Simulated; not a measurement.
**Computed properties of LaNbO₄ (I4_1/a)**

All numbers come from a PAW code. Non-magnetic throughout; all numbers are computed.

LaNbO₄ (I4_1/a) from a database structure, relaxed with r2SCAN. It is tetragonal, I4_1/a (No. 88); a = 5.406 Å, c = 11.624 Å in the conventional setting, 14.16 Å³ an atom. La is surrounded by 8 O at 2.51 Å; Nb is surrounded by 4 O at 1.87 Å; O is surrounded by 1 Nb at 1.87 Å and 2 La at 2.51 Å.

```
La Nb O
1.0
    -2.70313    2.70313    5.81224
     2.70313   -2.70313    5.81224
     2.70313    2.70313   -5.81224
La Nb O
2 2 8
Cartesian
  0.0000 0.0000 0.0000
  0.0000 2.7031 2.9061
  0.0000 0.0000 5.8122
  2.7031 0.0000 2.9061
  0.8702 1.3152 4.8133
  1.3879 0.8702 1.9072
  1.3152 1.8329 7.7194
  1.8329 1.3879 -0.9990
  0.8702 4.0184 -1.9072
  1.3879 3.5733 0.9990
  1.3152 -0.8702 6.8112
  1.8329 -1.3152 3.9051
```

Relaxed lattice by functional, symmetry kept:

| functional | k mesh | a (Å) | c (Å) | volume (Å³/atom) |
| --- | --- | --- | --- | --- |
| PBE | 6×6×6 | 5.433 | 11.738 | 14.43 |
| r2SCAN | 6×6×6 | 5.406 | 11.624 | 14.16 |
| PBEsol | 6×6×6 | 5.370 | 11.500 | 13.82 |

Band edges at fixed r2SCAN geometry:
```
  level  k mesh  gap (eV)      kind                                edges  least direct gap (eV)
PBE+SOC   6×6×6      4.20  indirect  Γ–M (0.75) → (-0.062, 0.052, 0.458)                   4.29
 r2SCAN   6×6×6      4.67  indirect           S → (-0.062, 0.052, 0.458)                   4.76
  HSE06   4×4×4      5.78  indirect           S → (-0.062, 0.052, 0.458)                   5.85
   PBE0   4×4×4      6.55  indirect           S → (-0.062, 0.052, 0.458)                   6.61
```
Wave cutoffs: 420 eV, 500 eV (r2SCAN).
Points off the special ones are mesh points or PBE's searched band edges, reused at the other levels. PBE's own run along the path (4.21 eV) came before the search for the edges and missed one, so it isn't listed.

The HSE06 gap is indirect, 5.78 eV (S to k = (-0.062, 0.052, 0.458)), below the direct gap of 5.85 eV at M.

All these functionals give a gap of the same kind, indirect.

r2SCAN (ground state on 6×6×6): The electronic dielectric tensor ε∞ is 4.40 along x and y, 4.19 along z. Born charges, averaged over directions: La +4.60, Nb +5.09, O -2.42 e. The program notes that the ground state's band table doesn't vouch for all the bands that the response reads.

Only the levels marked +SOC include spin-orbit coupling.

Coordinates of k points refer to the reciprocal vectors of the primitive cell of the runs.

Cost: 9 timed runs behind this (inputs of 12 atoms) took 6.8 s to 2.3 min of wall time each (median 53 s), on one NVIDIA H100 GPU, with 2 threads of AMD EPYC 7R13 (Zen 3). Among them: r2SCAN single point, 6.8 s; PBE band structure, 7.5 s; PBEsol relaxation, 21 s; r2SCAN relaxation, 60 s; PBE0 single point, 1.8 min; HSE06 single point, 1.9 min. Each time covers all that its run computed. The hosts were shared, and the program was a development build.
